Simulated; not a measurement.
**A point defect in BN**

These are results of DFT PBE, scalar-relativistic, plane waves, PAW, not measurements. (420 eV cutoff, 2×2×2 k-mesh, Gaussian smearing of 0.01 eV, collinear spin in charge +1, -1 alone)

Host crystal, relaxed:

```xyz
4
Lattice="2.5122 0.0000 0.0000 -1.2561 2.1756 0.0000 0.0000 0.0000 8.3432" Properties=species:S:1:pos:R:3 pbc="T T T"
B     0.0000    1.4504    2.0858
B     1.2561    0.7252    6.2574
N     0.0000    1.4504    6.2574
N     1.2561    0.7252    2.0858
```

Supercell of 36 atoms, rows in host cell vectors: 0 -3 0; -3 0 0; 0 0 -1. Atoms relax at the host's cell from a start displaced at random by 0.05 Å near the defect, so other minima may exist. The cell is small, so energies carry finite-size errors of tenths of an eV. The host's Kohn–Sham gap is 4.40 eV. Atoms are taken from and returned to the elements' standard states. Charged cells are corrected for image charges with the computed static dielectric tensor (mean 4.4) and aligned with the host's potential at far atoms (alignment terms reach 0.80 eV; the program doubts the alignment in some charges, where it is up to 0.80 eV). No band-filling term is added, and the Fermi level counts from the host's valence band top.

Spin-orbit coupling is left out, which matters for the bands and energies of heavy elements. Starting moments were lost in some runs.

The defect is a foreign atom on a B site at (0.333, 0.667, 0.250) of the host cell.

| charge | E_f at the valence band top (eV) | over the neutral state (eV) | moment (μB) | largest move (Å) | atoms near the site |
| --- | --- | --- | --- | --- | --- |
| +1 | 7.86 | -0.95 | 0.00 | 1.55 | 3 N at 2.15 Å, 1 N at 2.40 Å, 3 B at 2.99 Å |
| 0 | 8.81 | 0.00 | 0.00 | 1.37 | 2 N at 2.09 Å, 1 N at 2.14 Å, 1 N at 2.67 Å, 2 B at 2.95 Å, 2 B at 2.98 Å |
| -1 | 10.24 | 1.43 | 1.00 | 1.22 | 2 N at 2.38 Å, 1 N at 2.52 Å |

Among the charges computed the stable one is +1 at the valence band top, changing to 0 at 0.95 eV, changing to -1 at 1.43 eV. In charge +1 the cell has partly filled bands: a level of the defect may be part filled, the carrier may sit in the host's bands, or levels may cross between the k points, so transitions that involve it are doubtful.

(1) Which element is it? Judge by the nearest distance in charge 0 and covalent radii.
A. Rb
B. Tl
C. W
D. F
E. Sc

Answers

(1) B. The nearest neighbour is N at 2.09 Å, and the summed covalent radii with N are 1.28 Å for F, 2.91 Å for Rb, 2.41 Å for Sc, 2.16 Å for Tl, 2.33 Å for W, so Tl fits best. Bonds can miss such sums by a tenth of an ångström or more.

Time and hardware: 7 of the runs behind this (inputs of 2 to 36 atoms) needed 0.82 s to 4.2 min of wall time each (median 9.3 s), on 1 to 8 threads of AMD EPYC 7R43 (Zen 3) or Arm Neoverse V2 (where recorded). Among them: PBE single point, 3 s on 4 threads; PBE relaxation (3 runs), 1.8 to 4.2 min each on 4 threads. Launch command of the longest: `dft run input.yaml --threads 4 --pin off --max-ram 10240MiB --backend cpu --events-out ev --progress --plain --runs-dir out`. This isn't a like-for-like benchmark. Some machines were shared, and the program was a development build.
